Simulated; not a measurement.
Runs of the program on Ti2O. It takes space group P-3m1 (No. 164, trigonal). Conventional cell: a = 2.919 Å, b = 2.919 Å, c = 4.713 Å, α = 90.00°, β = 90.00°, γ = 120.00°. Ti (site symmetry 3m) is surrounded by 3 O at 2.14 Å. O (site symmetry -3m) has 6 Ti at 2.14 Å as nearest neighbours.

```tsv
task	level	potentials or basis	spin	U	cell	k mesh	cutoff (eV)	smearing	driver	hubbard projectors	double counting	points for each segment of the path	delta	other keys	gap on the mesh (eV)	pressure (GPa)	largest force (eV/Å)
single point	revPBE+U	JTH PAW	off	Ti d U = 1 eV	as given	10 × 10 × 6	1380	gaussian 0.025 eV	calculator	ortho-atomic	fll (the default)	-	-	-	-	16.8	(b)
band structure	BLYP+D3(BJ)-ATM	built-in PAW polarizable	off	-	as given	10 × 10 × 6	420	cold 0.01 eV	-	-	-	14	-	-	none	2.5	0.76
band structure	HSE03	built-in PAW	off	-	volume scaled by 1.08	7 × 7 × 4	420	gaussian 0.02 eV	chain	-	-	4	-	-	none	-8.9	(a)
density of states	r2SCAN+D3(BJ)	built-in PAW polarizable	off	-	as given	10 × 10 × 6	500	methfessel-paxton 0.05 eV	chain	-	-	-	-	-	none	5.7	1.03
band structure	BLYP+D3(BJ)+ATM	built-in PAW polarizable	off	-	as given	10 × 10 × 6	420	cold 0.01 eV	chain	-	-	14	-	-	none	2.5	0.76
relaxation of cell and atoms	exchange-only PBE	built-in PAW earlier set	collinear, antiferromagnetic start	-	relaxed	9 × 9 × 5	930	cold 0.1 eV	calculator	-	-	-	-	scf.n_extra_bands = 4	-	0.0	-
band structure	exchange-only PBE	PseudoDojo stringent	off	-	as given	10 × 10 × 6	1252	tetrahedron	chain	-	-	14	-	-	none	32.8	0.50
```

Question: Estimate the missing entries.

Answer: (a) 0.98; (b) 0.95.

Caveats: the potentials were made for another functional, which shifts forces and pressure (some runs); semilocal functionals often make such compounds metallic where correlation or magnetic order opens a gap, which also shifts bond lengths (some runs); pairwise dispersion overbinds metals, which lowers pressure and volume (some runs); the PAW data sets were made with another functional, which shifts forces and pressure a little (some runs); the PAW data sets come from PBE, with cores solved anew for the run's functional, which leaves a small shift of forces and pressure (some runs); the thresholds are loose for stress (some runs); the dispersion damping was fitted for another functional or another form of the correction (some runs).

A gap of «none» marks a metal or a gap under the smearing width.

Timing: 7 timed runs behind this (inputs of 3 atoms) needed 2.9 s to 4.9 min of wall time each (median 8.9 s), on 2 threads of Arm Neoverse V1. Among them: revPBE+U single point, 8.9 s; HSE03 band structure, 4.9 min. This isn't a like-for-like benchmark. The hosts were shared with other jobs. The program was a development build.
